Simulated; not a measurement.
**ScBiO3: Coordination and ¹⁷O quadrupole coupling**

Cell: a Materials Project structure (computed, not necessarily an observed phase), atoms as given.

```cif
data_ScBiO3
_symmetry_space_group_name_H-M 'Pnma'
_symmetry_Int_Tables_number 62
_cell_length_a 5.9097
_cell_length_b 8.1041
_cell_length_c 5.6006
_cell_angle_alpha 90.000
_cell_angle_beta 90.000
_cell_angle_gamma 90.000
loop_
_atom_site_label
_atom_site_type_symbol
_atom_site_symmetry_multiplicity
_atom_site_Wyckoff_symbol
_atom_site_fract_x
_atom_site_fract_y
_atom_site_fract_z
Sc Sc 4 b 0.5000 0.0000 0.0000
Bi Bi 4 c 0.0456 0.2500 0.0106
O9 O 4 c 0.5371 0.7500 0.1153
O10 O 8 d 0.8069 0.0577 0.1865
```

One atom of each set is listed.

Method: Kohn–Sham DFT, r2SCAN, plane waves and PAW, scalar-relativistic, 500 eV cutoff, Γ-centred 4×3×5 k-points, Fermi–Dirac smearing 0.02 eV.

Q(¹⁷O) = -25.58 mb.

(1) Rank these O sites by |C_Q|, smallest first.
A. O9: 2 Sc at 2.14 Å, 2 Bi at 2.27–2.56 Å
B. O10: 2 Sc at 2.14–2.15 Å, 1 Bi at 2.32 Å; also 2 Bi at 2.77–2.86 Å

Results:

(1) B (1.49 MHz, η = 0.94), A (2.63 MHz, η = 0.14).

Like point charges on the first shell alone (each adding as 1/d³) would put O10 above O9: the covalent part of each bond and the atoms beyond the first shell count as well.

At this cell the principal stresses reach 5 GPa in size with r2SCAN, which can matter for small gradients. The largest force is 0.3 eV/Å, so the atoms aren't at the calculated equilibrium and relaxing them would move these values. Without spin–orbit coupling the gradients at and beside Bi can be off by some per cent, at some sites by more.

The run behind this (20 atoms in its input) took 2 min (wall time) on one thread of Arm Neoverse V1. Command: `dft run input.yaml --threads 1 --pin off --max-ram 2560MiB --backend cpu --events-out ev --progress --plain --runs-dir out`. The host was shared, and the program was a development build.
